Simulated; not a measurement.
# MnI2 under changes of volume

One of the cells (34.071 Å³/atom); the others are scaled copies at fixed shape and fractional positions:

```xyz
3
Lattice="4.1600 0.0000 0.0000 -2.0800 3.6027 0.0000 0.0000 0.0000 6.8200" Properties=species:S:1:pos:R:3 pbc="T T T"
I     2.0800    1.2009    5.1150
I     0.0000    2.4018    1.7050
Mn    0.0000    0.0000    0.0000
```

- Program: an electronic-structure code
- Functional: PBEsol
- Potentials or basis: all-electron LAPW, scalar-relativistic
- Cutoff: 207 eV (chosen from the basis error)
- Basis error allowed: 0.001 eV/atom
- k mesh: 7 × 7 × 4
- Occupations: fermi-dirac, width 0.05 eV
- Spin: collinear spin, ferromagnetic start
- Starting moments: [0.0, 0.0, 4.0] μB

| volume (Å³/atom) | energy over the lowest point (meV/atom) | pressure (GPa) | gap on the mesh (eV) | largest force (eV/Å) |
| --- | --- | --- | --- | --- |
| 32.026 | 0.00 | -0.6 | 0.89 | 0.260 |
| 32.708 | 4.23 | -1.3 | 0.98 | 0.358 |
| 33.389 | ? | ? | ? | ? |
| 34.071 | 20.69 | -2.5 | 1.12 | 0.532 |
| 34.752 | 32.33 | -3.0 | 1.18 | 0.609 |
| 35.433 | 45.88 | -3.4 | 1.24 | 0.679 |
| 36.115 | 61.14 | -3.8 | 1.30 | 0.745 |

Q: What does the run at 33.389 Å³/atom give?

A: Energy over the lowest point 11.24 meV/atom; pressure -1.9 GPa; gap on the mesh 1.05 eV; largest force 0.449 eV/Å.

Worked out: A Birch-Murnaghan fit of order 3 (a polynomial in V^(-2/3)) to the other rows has its minimum at 31.47 Å³/atom, just outside them, with B0 = V·E''(V) = 38 GPa and B' = 4.7 at fixed shape and positions, which overstates the stiffness. It gives 11.22 meV/atom at 33.389 Å³/atom, against the run's 11.24, and -dE/dV = -1.9 GPa, against -1.9. A parabola through the other rows of the gap, of slope 3.54 eV per unit of ln V there, gives 1.05 eV, against the run's 1.05.

Energies are extrapolated to zero smearing.

Caveats: spin-orbit coupling is left out, which moves the levels of the heavy elements; an odd mesh through Γ misses points on the zone boundary, where band edges often lie; the cell's inner coordinates are idealised or old, which leaves forces on the atoms; this functional lacks dispersion, which binds the layers, so the pressure and a relaxed spacing across them are unreliable.

Time and hardware: 7 timed runs behind this (PBEsol single point; inputs of 3 atoms) needed 11 to 12 s of wall time each (median 11 s), on 4 threads of Arm Neoverse V2. Launch command: `dft run input.yaml --threads 4 --pin off --max-ram 12288MiB --backend cpu --events-out ev --progress --plain --runs-dir out`. The hosts were shared, so the times are rough. The program was a development build.
